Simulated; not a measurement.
# How far is PAW off for C?

```yaml
crystal:
  lattice:
    - [0.00000, 1.78340, 1.78340]
    - [1.78340, 0.00000, 1.78340]
    - [1.78340, 1.78340, 0.00000]
  atoms:
    - { symbol: C, position: [0.50000, 0.50000, 0.50000] }
    - { symbol: C, position: [0.75000, 0.75000, 0.75000] }
```

Atom numbers follow the list: C1, C2.

The cell is COD entry 9008564, as deposited and not checked against the literature; nothing was relaxed.

All numbers are computed: DFT, PBE, PAW with the program's default frozen-core files, scalar-relativistic; DFT, PBE, all-electron LAPW, scalar-relativistic.

For PAW: a Γ-centred 20×20×20 k mesh, Fermi–Dirac smearing of 0.08 eV, cutoff 420 eV, no spin polarisation. LAPW targets a basis error of 0.5 meV/atom. The runs share mesh, smearing and spin set-up. Plane-wave (PAW) pressures include the program's estimate of the Pulay term.

Stress and pressure are positive in compression.

Levels count from the top of the valence band.

PAW results:

```json
{"quantity": "pressure (GPa)", "PAW": "1.75"}
{"quantity": "band gap (eV)", "PAW": "4.137"}
{"quantity": "highest filled level at W (eV)", "PAW": "-8.327"}
{"quantity": "lowest empty level at W (eV)", "PAW": "10.623"}
{"quantity": "highest filled level at X (eV)", "PAW": "-6.307"}
{"quantity": "lowest empty level at X (eV)", "PAW": "4.767"}
{"quantity": "highest filled level at Γ (eV)", "PAW": "0.000"}
{"quantity": "lowest empty level at Γ (eV)", "PAW": "5.594"}
```

Q: What does LAPW (all electrons) give for the same quantities?

A: 
| quantity | LAPW |
| --- | --- |
| pressure (GPa) | 1.73 |
| band gap (eV) | 4.138 |
| highest filled level at W (eV) | -8.318 |
| lowest empty level at W (eV) | 10.626 |
| highest filled level at X (eV) | -6.295 |
| lowest empty level at X (eV) | 4.766 |
| highest filled level at Γ (eV) | 0.000 |
| lowest empty level at Γ (eV) | 5.600 |

Of two timed runs behind this (inputs of 2 atoms), the shorter took 17 s of wall time and the longer 22 s, on one thread of Arm Neoverse V1. Launch command: `dft run input.yaml --threads 1 --pin off --max-ram 2048MiB --backend cpu --events-out ev --progress --plain --runs-dir out`. The hosts were shared, and the program was a development build.
